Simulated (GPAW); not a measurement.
## Ni: equation of state with r2SCAN

The system is Ni.

```xyz
1
Lattice="0.0000 1.7376 1.7376 1.7376 0.0000 1.7376 1.7376 1.7376 0.0000" Properties=species:S:1:pos:R:3 pbc="T T T"
Ni    0.0000    0.0000    0.0000
```

```json
{
  "Program": "GPAW 26.7.0",
  "Task": "equation of state",
  "Functional": "r2SCAN",
  "Potentials or basis": "GPAW PAW data sets (gpaw-data 1.2.1)",
  "Cutoff": "600 eV",
  "Basis": "pw",
  "k mesh": "13 × 13 × 13",
  "Occupations": "fermi-dirac, width 0.05 eV",
  "Spin": "collinear spin, ferromagnetic start",
  "Starting moments": "[1.0] μB",
  "Maxiter": "150",
  "Eos scales": "[0.94, 0.96, 0.98, 1.0, 1.02, 1.04, 1.06]"
}
```

```
Equilibrium volume : 10.70 Å³/atom (rough: see the caveat)
Bulk modulus       : 206 GPa (rough)
```

Energy against volume, from the lowest point:
```csv
volume (Å³/atom),energy (meV/atom)
9.862,49.18
10.072,26.38
10.282,11.14
10.492,2.60
10.702,0.00
10.912,2.58
11.122,10.01
```

It took 12 min on 1 thread of Arm Neoverse V2, on a shared host, peak memory 0.54 GiB.

Caveat: the stock nickel data set gives pressures a few GPa off other programs; the PAW data sets were made with another functional, which shifts forces and pressure a little.
